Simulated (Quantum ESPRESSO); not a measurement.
# CuO under changes of volume

One of the cells (10.729 Å³/atom); the others are scaled copies at fixed shape and fractional positions:

```xyz
4
Lattice="2.8795 0.0000 0.0000 0.0391 2.8793 0.0000 0.0175 0.0172 5.1763" Properties=species:S:1:pos:R:3 pbc="T T T"
Cu    0.0195    1.4396    0.0000
Cu    1.4485    0.0086    2.5882
O     2.8881    0.0177    3.8817
O     0.0479    2.8788    1.2947
```

The cell comes from a database or a generator and needn't be the stable form of this composition.

```yaml
Program: Quantum ESPRESSO 7.5
Functional: PBEsol
Potentials_or_basis: GBRV 1.5 PBEsol
Cutoff: 762 eV
Density_cutoff: 6095 eV
k_mesh: 9 × 9 × 5
Occupations: fermi-dirac, width 0.05 eV
Spin: no spin polarisation
```

```tsv
volume (Å³/atom)	energy over the lowest point (meV/atom)	pressure (GPa)	largest force (eV/Å)
10.085	18.91	10.7	0.012
10.300	7.08	6.1	0.012
10.515	0.99	2.1	0.012
10.729	0.00	-1.4	0.012
10.944	3.58	-4.6	0.013
11.158	?	?	?
11.373	22.49	-10.1	0.015
```

What does the run at 11.158 Å³/atom give?

Energy over the lowest point 11.22 meV/atom; pressure -7.6 GPa; largest force 0.014 eV/Å.

Worked out: A Birch-Murnaghan fit of order 3 (a polynomial in V^(-2/3)) to the other rows has its minimum at 10.67 Å³/atom with B0 = V·E''(V) = 175 GPa and B' = 4.6 at fixed shape and positions, which overstates the stiffness. It gives 11.19 meV/atom at 11.158 Å³/atom, against the run's 11.22, and -dE/dV = -7.1 GPa, against -7.6.

Energies are extrapolated to zero smearing.

Caveats: the run has no spin polarisation.

Timing: 7 timed runs behind this (PBEsol single point; inputs of 4 atoms) took 1.8 to 2.8 min of wall time each (median 2 min), on 2 MPI ranks of Arm Neoverse V2. Launch command: `OMP_NUM_THREADS=1 mpirun -n 2 pw.x -nk 2 -in pw.in > pw.out`. The hosts were shared with other jobs.
